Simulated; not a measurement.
Crystal: GdZn.

```
Gd Zn
1.0
     3.61800    0.00000    0.00000
     0.00000    3.61800    0.00000
     0.00000    0.00000    3.61800
Gd Zn
1 1
Direct
  0.00000 0.00000 0.00000
  0.50000 0.50000 0.50000
```

| Quantity | Value |
| --- | --- |
| Program | unnamed code |
| Task | single point |
| Functional | PBEsol |
| Potentials or basis | built-in PAW |
| Cutoff | 420 eV (not typed: the program's choice for these potentials) |
| k mesh | 7 × 7 × 7 |
| Occupations | fermi-dirac, width 0.05 eV |
| Spin | collinear spin, ferromagnetic start |
| Starting moments | [7.0, 0.0] μB |

On this cell: pressure -3.7 GPa; largest force zero by symmetry; net moment 7.43 μB per cell; site moments Gd +7.12; Zn +0.03 μB; band gap on the k mesh none (metal or under the smearing width).

The same run follows on a disturbed copy (atoms moved at random, drawn with an rms of 0.05 Å):

```
Gd Zn
1.0
     3.61800    0.00000    0.00000
     0.00000    3.61800    0.00000
     0.00000    0.00000    3.61800
Gd Zn
1 1
Direct
  0.00668 0.00107 0.01219
  0.50884 0.49561 0.49543
```

Problem. What changes?

Solution. The energy (extrapolated to zero smearing) moves by +2.5 meV/atom; pressure -3.6 GPa; largest force 0.155 eV/Å; net moment 7.43 μB per cell; site moments Gd +7.11; Zn +0.02 μB; band gap on the k mesh none (metal or under the smearing width).

Forces in eV/Å, atoms in the order of the input:
```
Gd   0.019 -0.048 -0.146
Zn  -0.019  0.048  0.146
```

Caveats: spin-orbit coupling is left out, which moves the levels of the heavy elements; without U or exact exchange the f levels are misplaced, which can close gaps and shift moments and volumes; the PAW data sets come from PBE, with cores solved anew for the run's functional, which leaves a small shift of forces and pressure.

Timing: of two timed runs behind this (PBEsol single point; inputs of 2 atoms), the shorter took 5.1 s of wall time and the longer 56 s, on one thread of Intel Xeon at 2.3 GHz. Launch command: `dft run input.yaml --threads 1 --pin off --max-ram 3584MiB --backend cpu --events-out ev --progress --plain --runs-dir out`. The hosts were shared, so the times are rough. The program was a development build.
